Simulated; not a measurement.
A plane-wave DFT run (scalar-relativistic PAW potentials unless the input names others): input and command.

```yaml
crystal:
  lattice:
    - [2.04682509, 8.0e-08, 7.683e-05]
    - [1.1e-07, 2.89464195, -0.00582406]
    - [-1.02338085, 0.72196283, 0.86615917]
  atoms:
    - { symbol: Ag, position: [0.0, 0.5, 0.0] }
    - { symbol: Ag, position: [0.0, 0.0, 0.0] }
basis:
  ecutwfc: 420
kpoints:
  mp_grid: { grid: [9, 7, 21] }
hamiltonian:
  xc: pbe
scf:
  occupations: { method: gaussian, width: 0.1 }
  max_iter: 50
output:
  forces: true
  eigenvalues: true
  stress: true
```

```bash
dft run input.yaml --threads 4 --pin off --max-ram 8192MiB --backend cpu --events-out ev --progress --plain --runs-dir out
```

Abridged log:
```
Basis set: ecut = 420 eV, 105 PW (Γ), exchange–correlation on 30×40×24 points (8 copies of the dense FFT grid, shifted against one another)
Bands: 23, of which v1, the nominal top of the filled ones, is band 19 counted from 1 (18 counted from 0)
Symmetry: 4 space group operations
k-points: 662 of 1323
SCF iter   1: F=—  HF=-14795.784859 eV  |F-HF|=—  |Δ(HF+E_count)|=         —  Δρ=1.70e0  dr2=2.73e1  ethr=1.77e-3  ⟨swp⟩=6.7  Hψ=73835  notcnv=0
SCF iter   2: F=—  HF=-14839.517843 eV  |F-HF|=—  |Δ(HF+E_count)|=    4.37e1  Δρ=5.60e-1  dr2=5.87e0  ethr=1.77e-3  ⟨swp⟩=5.9  Hψ=62299  notcnv=0  defer=256
SCF iter   3: F=—  HF=-14836.174111 eV  |F-HF|=—  |Δ(HF+E_count)|=    3.34e0  Δρ=2.11e-2  dr2=3.38e-3  ethr=1.77e-3  ⟨swp⟩=3.7  Hψ=37389  notcnv=0  defer=255
SCF iter   4: F=—  HF=-14836.229695 eV  |F-HF|=—  |Δ(HF+E_count)|=   5.56e-2  Δρ=3.73e-3  dr2=9.34e-5  ethr=8.90e-6  ⟨swp⟩=2.3  Hψ=33664  notcnv=0  defer=257
SCF iter   5: F=—  HF=-14836.231893 eV  |F-HF|=—  |Δ(HF+E_count)|=   2.20e-3  Δρ=4.87e-4  dr2=2.16e-6  ethr=2.46e-7  ⟨swp⟩=2.3  Hψ=28231  notcnv=0  defer=257
SCF iter   6: F=—  HF=-14836.231916 eV  |F-HF|=—  |Δ(HF+E_count)|=   2.30e-5  Δρ=2.33e-5  dr2=3.29e-9  ethr=2.63e-10  ⟨swp⟩=9.5  Hψ=87172  notcnv=0
SCF iter   7: F=-14836.231916 eV  HF=-14836.231916 eV  |F-HF|=8.55e-11  |Δ(HF+E_count)|=   7.03e-8  Δρ=1.65e-6  dr2=2.19e-11  ethr=8.66e-12  ⟨swp⟩=3.8  Hψ=45210  notcnv=0
Error: refused after 7 iterations: one_centre_occupation = 2.25e0 (threshold 2.00e0); read on the Ag atom at site 1 (counted from 0), in its partial waves of l = 1. The loop had accepted its state. The figure is how many electrons the atom's PAW partial-wave expansion lays in one spin orbital inside its sphere. Of a state that the partial waves describe, at an atom whose sphere does not reach far into another's, it is at most what a level can hold: about one, and more with the corrected tetrahedra; the threshold leaves room over one. Most likely the run has filled a ghost state, a level that t ...
```

**Question.** The run was meant for a cell not far from equilibrium. What is wrong with this input?

**Answer.** The fault is a lattice far too small (lattice vectors times 0.529). Setting it back cures it. The SCF loop closed, but the program refused the state that it reached. A reference run of the cell with lattice vectors 3.8679 0.0000 0.0001; 0.0000 5.4701 -0.0110; -1.9339 1.3643 1.6368 Å and the atoms in their places converged with pressure 5.07 GPa, largest force 0.000 eV/Å, no gap on the mesh.

It took 4.1 s on 4 threads of Arm Neoverse N1, on a shared host, peak memory 0.35 GiB.